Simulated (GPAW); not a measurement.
The system is CsSnI3.

```
Cs I Sn
1.0
     6.20570    0.00000    0.00000
     0.00000    6.20570    0.00000
     0.00000    0.00000    6.20570
Cs I Sn
1 3 1
Direct
  0.00000 0.00000 0.00000
  0.50000 0.50000 0.00000
  0.50000 0.00000 0.50000
  0.00000 0.50000 0.50000
  0.50000 0.50000 0.50000
```

| Property | Result |
| --- | --- |
| Program | GPAW 26.7.0 |
| Task | relaxation of cell and atoms |
| Functional | RPBE |
| Dispersion | D3(BJ) |
| Potentials or basis | the program's PAW data sets (release 1.2.1) made for this functional |
| Cutoff | 600 eV |
| Basis | pw |
| k mesh | 4 × 4 × 4 |
| Occupations | fermi-dirac, width 0.05 eV |
| Spin | no spin polarisation |

At the start: pressure -4.0 GPa; volume 47.80 Å³/atom.

**Question.** How do energy, volume and symmetry change on relaxing?

**Answer.** Over 5 steps the energy falls by 162.0 meV/atom and the volume is 37.60 Å³/atom (-21.3 %); space group Pm-3m (No. 221, to 0.05 Å).

Step by step:
| step | energy change (eV) | largest force (eV/Å) | pressure (GPa) | volume (Å³) |
| --- | --- | --- | --- | --- |
| 1 | 0.0000 | 0.0000 | -3.98 | 238.99 |
| 2 | -0.0594 | 0.0000 | -3.91 | 236.56 |
| 3 | -0.6165 | 0.0000 | -2.55 | 209.81 |
| 4 | -0.8080 | 0.0000 | 0.26 | 186.09 |
| 5 | -0.8098 | 0.0000 | -0.03 | 187.98 |

Final structure:
```cif
data_structure
_symmetry_space_group_name_H-M 'P 1'
_symmetry_Int_Tables_number 1
_cell_length_a 5.7284
_cell_length_b 5.7284
_cell_length_c 5.7284
_cell_angle_alpha 90.000
_cell_angle_beta 90.000
_cell_angle_gamma 90.000
_cell_volume 187.98
loop_
_atom_site_label
_atom_site_type_symbol
_atom_site_fract_x
_atom_site_fract_y
_atom_site_fract_z
_atom_site_occupancy
Cs1 Cs 0.00000 0.00000 0.00000 1
I1 I 0.50000 0.50000 0.00000 1
I2 I 0.50000 0.00000 0.50000 1
I3 I 0.00000 0.50000 0.50000 1
Sn1 Sn 0.50000 0.50000 0.50000 1
```

Caveat: the real-space grid changes only in steps as the cell moves; the volume moved by over 15 % at a fixed basis, so the end points are rough; pairwise dispersion overbinds metals, which lowers pressure and volume.

Cost: the RPBE+D3(BJ) cell relaxation behind this (5 atoms in its input) took 3.5 min on one thread of Arm Neoverse V2. The host was shared, so the time is rough.
